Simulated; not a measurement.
# Pt3Rh4: reference runs

How does Pt3Rh4 come out in PBE? The cell is run as given.

All numbers are computed with an electronic-structure code; they aren't measurements. Logs are shortened: lines on timing, memory, paths and dates and some standing lists are left out, and cuts for length are marked.

### 1 The cell of the first run

The cell holds a slab with vacuum, 7 atoms: a = 2.741 Å, b = 2.741 Å, c = 28.429 Å, α = 90.00°, β = 90.00°, γ = 120.00°.

### 2 Single point, PBE (the (0 0 1) slab of PtRh, cut from the database cell, not relaxed)

input.yaml

```yaml
crystal:
  lattice:
    - [2.740521314, 0.0, 0.0]
    - [-1.370260657, 2.3733610775, 0.0]
    - [0.0, 0.0, 28.4287200609]
  atoms:
    - { symbol: Rh, position: [0.3333333333, 0.6666666667, 0.2638177162] }
    - { symbol: Pt, position: [0.6666666667, 0.3333333333, 0.3425451441] }
    - { symbol: Rh, position: [0.0, 0.0, 0.4212725721] }
    - { symbol: Pt, position: [0.3333333333, 0.6666666667, 0.5] }
    - { symbol: Rh, position: [0.6666666666, 0.3333333333, 0.5787274279] }
    - { symbol: Pt, position: [0.0, 0.0, 0.6574548559] }
    - { symbol: Rh, position: [0.3333333333, 0.6666666666, 0.7361822838] }
hamiltonian:
  xc: pbe
  pseudopotentials: { kind: paw }
kpoints:
  mp_grid: { grid: [11, 11, 1] }
scf:
  occupations: { method: fermi_dirac, width: 0.05 }
output:
  forces: true
  eigenvalues: true
  write_density: true
  write_potential: true
  elf: true
  volumetric_format: npy
efield:
  axis: 3
  dipole_correction: true
  ramp_width: 0.04
```

Potentials or basis: built-in PAW.

The run is started by

```bash
> dft run input.yaml --threads 4 --pin off --max-ram 11264MiB --backend cpu --events-out ev --progress --plain --runs-dir out
```

Output:

```text
Warning: RAYON_NUM_THREADS=4 ignored (pool sized by the plan → 4); use --threads N
Engine: dft, aarch64-unknown-linux-gnu
Pseudopotentials: kind: paw
Pseudopotential: Rh, paw, valence charge 17, recommended cutoff 420 eV (normal), Rh.paw
Pseudopotential: Pt, paw, valence charge 18, recommended cutoff 420 eV (normal), Pt.paw
Functional definition: PBE
  parameter kappa = 0.804
  parameter beta = 0.06672455060314922
  exchange = pbe_x(kappa = kappa, mu = beta*pi^2/3)
  correlation = pbe_c(beta = beta)
Crystal: 7 atoms, lattice volume = 184.907 Å³
Basis set: ecut = 420 eV, 3629 PW (Γ), exchange–correlation on 40×40×384 points (8 copies of the dense FFT grid, shifted against one another)
Bands: 74, of which v1, the nominal top of the filled ones, is band 61 counted from 1 (60 counted from 0)
Symmetry: 6 space group operations
k-points: 16 of 121 (time reversal used)
Non-local potential: Rh, projectors of the file, l = 0: 3, l = 1: 2, l = 2: 2, l = 3: 1
Non-local potential: Pt, projectors of the file, l = 0: 3, l = 1: 2, l = 2: 2, l = 3: 1
PAW form: soft (Blöchl's): semilocal exchange-correlation on the pseudo side does not see the compensation charge
PAW one-centre angular grid: Rh, 590 points (default); XC on 64 Gauss nodes
PAW one-centre angular grid: Pt, 590 points (default); XC on 64 Gauss nodes
Initial density: superposition of atomic densities (neutral atoms: chi_scale 0, normalization atom), corrected by the library's trained network
Initial wavefunctions: pseudopotential atomic-orbital guess
Functional: x = pbe(κ = 0.804, μ = 0.2195149727645171), c = pbe(β = 0.06672455060314922)
SCF iter   1: F=—  HF=-63178.852265 eV  |F-HF|=—  |Δ(HF+E_count)|=         —  Δρ=1.08e-2  dr2=1.81e0  ethr=1.77e-3  p=0.000 e·Å  D=1.61e-13 V/Å  ΔV_dip=-0.00 eV  dr2_dipole=4.26e-8  V_vac-E_F(+/−)=4.91/4.91 eV  ⟨swp⟩=7.4  Hψ=5141  notcnv=0  defer=21
efield: sawtooth ramp at fractional position 0.9800 (placed from the atoms, in the widest stretch of the axis that holds none; the zero of the levels goes with the place), width 0.0400; the density the first Hamiltonian is built on has a dipole p = 0.000 e·Å; the dipole correction subtracts the counter field D = 1.61e-13 V/Å, which shifts the + side's vacuum level by -0.00 eV against the − side's; the planar-averaged density in the ramp window peaks in size at 3.1e-5 e/Å³
preconditioner: auto → LDOS  [metal: Δε(μ)=0.004 eV  Ē_g=6.821 eV  σ=0.050 eV  W_gap=0.02  n_scr=22 (ndim 8)  ℏωp=22.2 eV  f_vac=0.415  D(μ)=13.80/eV (n_scr^D=170)  β→1.0]
SCF iter   2: F=—  HF=-63178.838111 eV  |F-HF|=—  |Δ(HF+E_count)|=   1.42e-2  Δρ=3.96e-3  dr2=6.30e-2  ethr=1.48e-3  p=-0.000 e·Å  D=-4.26e-5 V/Å  ΔV_dip=0.00 eV  dr2_dipole=9.13e-7  V_vac-E_F(+/−)=5.28/5.27 eV  ⟨swp⟩=2.0  Hψ=1409  notcnv=0  defer=41
SCF iter   3: F=—  HF=-63178.839531 eV  |F-HF|=—  |Δ(HF+E_count)|=   1.42e-3  Δρ=2.50e-3  dr2=3.56e-2  ethr=5.17e-5  p=0.000 e·Å  D=2.81e-5 V/Å  ΔV_dip=-0.00 eV  dr2_dipole=5.10e-7  V_vac-E_F(+/−)=5.17/5.17 eV  ⟨swp⟩=2.0  Hψ=1800  notcnv=0  defer=49
SCF iter   4: F=—  HF=-63178.835671 eV  |F-HF|=—  |Δ(HF+E_count)|=   3.86e-3  Δρ=1.08e-3  dr2=5.09e-3  ethr=2.92e-5  p=0.000 e·Å  D=2.51e-6 V/Å  ΔV_dip=-0.00 eV  dr2_dipole=1.07e-8  V_vac-E_F(+/−)=5.24/5.24 eV  ⟨swp⟩=2.2  Hψ=1798  notcnv=0  defer=49
SCF iter   5: F=—  HF=-63178.835315 eV  |F-HF|=—  |Δ(HF+E_count)|=   3.57e-4  Δρ=4.77e-4  dr2=1.23e-3  ethr=4.17e-6  p=0.000 e·Å  D=1.22e-6 V/Å  ΔV_dip=-0.00 eV  dr2_dipole=8.33e-10  V_vac-E_F(+/−)=5.23/5.23 eV  ⟨swp⟩=2.8  Hψ=1896  notcnv=0  defer=49
SCF iter   6: F=—  HF=-63178.835186 eV  |F-HF|=—  |Δ(HF+E_count)|=   1.28e-4  Δρ=1.41e-4  dr2=9.62e-5  ethr=1.01e-6  p=0.000 e·Å  D=2.87e-6 V/Å  ΔV_dip=-0.00 eV  dr2_dipole=4.95e-9  V_vac-E_F(+/−)=5.22/5.22 eV  ⟨swp⟩=2.1  Hψ=1541  notcnv=0  defer=49
SCF iter   7: F=—  HF=-63178.835614 eV  |F-HF|=—  |Δ(HF+E_count)|=   4.27e-4  Δρ=4.39e-5  dr2=1.70e-5  ethr=7.89e-8  p=0.000 e·Å  D=9.56e-7 V/Å  ΔV_dip=-0.00 eV  dr2_dipole=5.01e-12  V_vac-E_F(+/−)=5.22/5.22 eV  ⟨swp⟩=2.1  Hψ=1724  notcnv=0  defer=49
SCF iter   8: F=—  HF=-63178.835618 eV  |F-HF|=—  |Δ(HF+E_count)|=   3.98e-6  Δρ=1.13e-5  dr2=3.84e-7  ethr=1.39e-8  p=0.000 e·Å  D=1.04e-7 V/Å  ΔV_dip=-0.00 eV  dr2_dipole=4.57e-12  V_vac-E_F(+/−)=5.22/5.22 eV  ⟨swp⟩=1.8  Hψ=1315  notcnv=0  defer=49
SCF iter   9: F=-63178.835618 eV  HF=-63178.835618 eV  |F-HF|=6.73e-8  |Δ(HF+E_count)|=   7.15e-7  Δρ=2.69e-6  dr2=1.21e-8  ethr=8.20e-11  p=-0.000 e·Å  D=-8.47e-9 V/Å  ΔV_dip=0.00 eV  dr2_dipole=1.62e-11  V_vac-E_F(+/−)=5.22/5.22 eV  ⟨swp⟩=19.4  Hψ=10501  notcnv=0
SCF 1 converged in 9 iterations: F = -63178.835618 eV  dr2 = 1.21e-8
WARN: The output density's exchange-correlation potential varies sharply where the density is thin. Do not read a vacuum level from v_tot or v_xc, or from such a field of the output density. On a cell that repeats whose density bears no net charge and no dipole along the vacuum's axis use v_es (v_loc + v_h of the components); under efield.dipole_correction with no amplitude use v_es + v_field, which holds any external_charges[].barrier, or the levels of the report's work_function block, which leave it out; under a non-zero efield.amplitude the vacuum is tilted and has no level; on a cell that repeats and bears such a dipole with no correction it is tilted too, and efield.dipole_correction with no amplitude gives each side of its ramp a level where efield: is served; in a cell that repeats whose density bears a net charge (total_charge, or a fill off its count) it is curved and has none; of a slab under crystal.periodic whose density bears no net charge use v_es, which has a level on each side, short of where the two are joined; of another it falls or rises all the way out and has none; of a slab beside external_charges read slab_vacuum_level instead, which it has where they leave it neutral. The grid or the basis barely resolves most such structure, and the values can differ between equally converged runs; as a rule a tighter scf.convergence.dr2_threshold does not remove it. Where the density itself ripples (under the LDA too) a higher basis.ecutwfc lessens it. The files hold the spikes' plane waves up to the density's cutoff. Files: v_tot_of_output_density and the like, and their columns of v_z.tsv (output.write_potential); v_xc_of_output_density and the like, and their columns of v_comp_z.tsv (output.write_potential_components). Measured: with its Gaussian average of σ = 0.25 Å subtracted twice, the exchange-correlation potential is over 0.1 eV at 3 of the grid points where the equally averaged density (valence and model cores) is under 1e-3 e/Å³, and 0.125 eV at the most among them, at an averaged density of 2.2e-8 e/Å³. The input density's (outcome.potential() and, of a run that writes arrays, v_tot and v_xc) is over 0.1 eV, so measured, at 450 points of its own thin density, 0.137 eV at the most. See output.write_potential in the manual, Limitations
SCF converged after 9 iterations
Free energy (F): -63178.835618 eV
Harris-Foulkes:  -63178.835618 eV  (|F-HF|=6.73e-8)
Internal energy: -63178.721322 eV  (E = F + TS)
E sigma→0 (E₀):  -63178.778470 eV
Entropy (-TS):   -0.114297 eV (-16.328 meV/atom)
Fermi energy:    10.020325 eV
Dipole field:    D = 0.000006 V/Å  (p = 0.000006 e·Å, saw-weighted, corrected)
Work function:   Φ+ = 5.2239 eV   Φ− = 5.2241 eV
Levels:          The Fermi level and band energies are counted from a zero that moves with the ramp; work functions are not
--- Per-component energies (eV) ---
  E_band       = -2272.974531
  E_kinetic    = 4202.481325
  E_local      = -213908.135202  (includes V_loc(G=0)·N_el)
  E_nonlocal   = 2021.002408
  E_hartree    = 104691.657897
  E_xc         = -1670.233038
  E_vxc        = -2018.985225  (∫ρ·V_xc dr)
  E_paw        = -42711.133814  (= ΣΔE_a)
  E_vpaw       = -1952.666747  (= ΣTr[D̂ρ^β])
  E_aug_tail   = 0.004103  (compensation charges beyond the density's cutoff)
  E_efield     = 0.000000  (sawtooth field / dipole correction)
  E_vefield    = 0.000000  (∫n·V_field dr)
  E_ewald      = 84195.635001
  E_smearing   = -0.114297  (= −TS)
  E_closure    = -0.000000  (closes the sum)
  Σ components = -63178.835618   (vs F -63178.835618, Δ=0.00e0)
--- Forces (eV/Å), atoms counted from 1 ---
  atom   1  Rh     0.00000000     0.00000000    -0.02170966
  atom   2  Pt    -0.00000000     0.00000000    -0.06951085
  atom   3  Rh    -0.00000000    -0.00000000    -0.15643674
  atom   4  Pt     0.00000000     0.00000000     0.00000398
  atom   5  Rh     0.00000000     0.00000000     0.15643742
  atom   6  Pt     0.00000000    -0.00000000     0.06950414
  atom   7  Rh     0.00000000    -0.00000000     0.02170829
  max |Σ_I F_I| component: 3.42e-6 eV/Å
--- Band table (eV; the first three rows and the last of 16) ---
  k-point 0: bands = ["-88.7625", "-88.7530", "-88.7530", "-68.6305", "-68.6304", "-68.2060", "-68.2060", "-42.9992", "-42.9945", "-42.9920", "-42.7727", "-42.7727", "-42.7568", "-42.7568", "-42.7567", "-42.7567", "-36.5203", "-36.5111", "-36.2697", "-36.2697", "-36.2694", "-36.2694", "-35.9508", "-35.9508", "-35.9127", "-35.9127", "-35.9127", "-35.9127", "0.7112", "1.1126", "1.5053", "3.4995", "3.7033", "4.2725", "4.3702", "6.1223", "6.1223", "6.2328", "6.2328", "6.2334", "6.3140", "6.3140", "6.5169", "6.6572", "6.9385", "6.9385", "7.0808", "7.1984", "7.1984", "7.6491", "7.6491", "7.7146", "7.7146", "7.7300", "8.5417", "8.5417", "8.6620", "8.6620", "8.7158", "8.7158", "8.8495", "9.4007", "9.4007", "9.8001", "9.8001", "10.1574", "10.1574", "10.2992", "10.2992", "10.4218", "10.6940", "14.9780", "15.3095", "16.4019"]
  k-point 1: bands = ["-88.7604", "-88.7509", "-88.7509", "-68.6259", "-68.6258", "-68.2013", "-68.2013", "-42.9945", "-42.9901", "-42.9879", "-42.8059", "-42.7899", "-42.7899", "-42.7808", "-42.7649", "-42.7648", "-36.5150", "-36.5068", "-36.3068", "-36.3067", "-36.2786", "-36.2784", "-35.9500", "-35.9500", "-35.9458", "-35.9458", "-35.9216", "-35.9216", "1.0148", "1.4138", "1.8076", "3.7232", "3.9202", "4.4747", "4.5920", "5.9092", "5.9364", "6.0104", "6.2659", "6.3337", "6.4521", "6.5416", "6.5438", "6.6599", "6.7367", "6.8755", "6.9852", "7.0508", "7.3171", "7.4595", "7.6287", "7.7182", "7.7468", "7.8900", "8.1107", "8.3790", "8.3951", "8.6759", "8.6955", "8.8082", "8.9057", "9.2914", "9.3419", "9.4180", "9.8015", "9.8468", "10.1582", "10.3118", "10.6298", "11.5657", "12.0495", "15.1979", "15.5403", "16.5887"]
  k-point 2: bands = ["-88.7548", "-88.7454", "-88.7453", "-68.6134", "-68.6133", "-68.1888", "-68.1888", "-42.9820", "-42.9784", "-42.9769", "-42.8943", "-42.8782", "-42.8782", "-42.8025", "-42.7865", "-42.7865", "-36.5010", "-36.4951", "-36.4063", "-36.4055", "-36.3026", "-36.3023", "-36.0488", "-36.0488", "-35.9455", "-35.9455", "-35.9329", "-35.9329", "1.8397", "2.2139", "2.5869", "4.2277", "4.4035", "4.8290", "4.9682", "5.4314", "5.5543", "5.6486", "5.8362", "6.1276", "6.2309", "6.5406", "6.8445", "6.8551", "7.0332", "7.0442", "7.1787", "7.3059", "7.3360", "7.4390", "7.4993", "7.5686", "7.7127", "7.7296", "8.1081", "8.3743", "8.4120", "8.6059", "8.6345", "8.8338", "8.9734", "9.0092", "9.4282", "9.5887", "9.7889", "10.1607", "10.3467", "10.5893", "11.7343", "12.9494", "13.7913", "15.8365", "16.2326", "17.0893"]
  k-point 15: bands = ["-88.7332", "-88.7238", "-88.7238", "-68.5649", "-68.5649", "-68.1403", "-68.1402", "-43.0973", "-43.0809", "-43.0809", "-43.0186", "-43.0024", "-43.0024", "-42.9347", "-42.9328", "-42.9328", "-36.6337", "-36.6318", "-36.5447", "-36.5437", "-36.4488", "-36.4480", "-36.2751", "-36.2751", "-36.1868", "-36.1868", "-35.8824", "-35.8824", "4.3101", "4.5848", "4.6126", "4.7436", "4.8496", "5.0519", "5.1294", "5.1356", "5.2492", "5.3487", "5.4813", "5.5418", "5.6916", "6.0732", "6.3467", "6.7505", "7.0634", "7.3277", "7.6253", "7.6528", "8.0026", "8.0851", "8.0901", "8.2022", "8.5250", "8.6099", "8.8358", "8.9095", "9.6340", "9.7743", "9.8843", "9.9406", "10.0600", "10.1799", "10.2100", "14.6179", "14.7951", "15.2426", "15.5751", "15.9630", "16.2595", "16.9598", "17.3017", "17.6887", "18.0088", "18.5109"]
```

It took 8.1 s on 4 threads of Arm Neoverse V1, shared host; peak memory 0.67 GiB.

Results:

- Free energy: -63178.8356 eV
- Largest force: 0.156 eV/Å
- Band gap on the k mesh: none (metal or under the smearing width)
- Work function of the upper face: 5.22 eV
- Work function of the lower face: 5.22 eV
- Dipole across the slab: 0.000 e·Å

Forces on the atoms (eV/Å):
```
Rh   0.000  0.000 -0.022
Pt   0.000  0.000 -0.070
Rh   0.000  0.000 -0.156
Pt   0.000  0.000  0.000
Rh   0.000  0.000  0.156
Pt   0.000  0.000  0.070
Rh   0.000  0.000  0.022
```

The run has no spin-orbit coupling, so splittings on Pt are missing.
